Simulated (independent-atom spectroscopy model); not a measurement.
**Microprobe k-ratios of CsAuF₄**

Material: CsAuF₄, density 6.006 g/cm³ (from a DFT-relaxed cell). Simulated microprobe data: single-scattering Monte Carlo (8000 tracks, Dirac elastic cross sections, Joy-Luo stopping), k-ratios against notional pure-element standards, absorption on the way out, no fluorescence or Coster-Kronig feeding. H to Be give no line. Absorption of lines under 1 keV comes from tables that are poor there, so their k-ratios are uncertain by tens of per cent; lines near an edge of the matrix are ill-defined too.

Input settings:

```yaml
task: "epma"
elements: ["Cs", "Au", "F"]
counts: [1, 1, 4]
density: 6.006   # g/cm^3
beam_energy: 10.0   # keV
take_off_angle: 40   # deg
```

Beam 10 keV at normal incidence, take-off angle 40°.

```tsv
line	mass share (%)	k-ratio	k / mass fraction	escaping fraction	mean depth (nm)
Cs Lα	32.7	0.301	0.92	0.94	120
Au Mα	48.6	0.408	0.84	0.85	150
F Kα	18.7	0.117	0.63	0.40	170
```

Run: 0.40 s of CPU time on 1 thread of Intel(R) Xeon(R) Processor @ 2.60GHz (shared host), peak memory 0.87 GiB. The time includes the standards where they had not yet been cached.
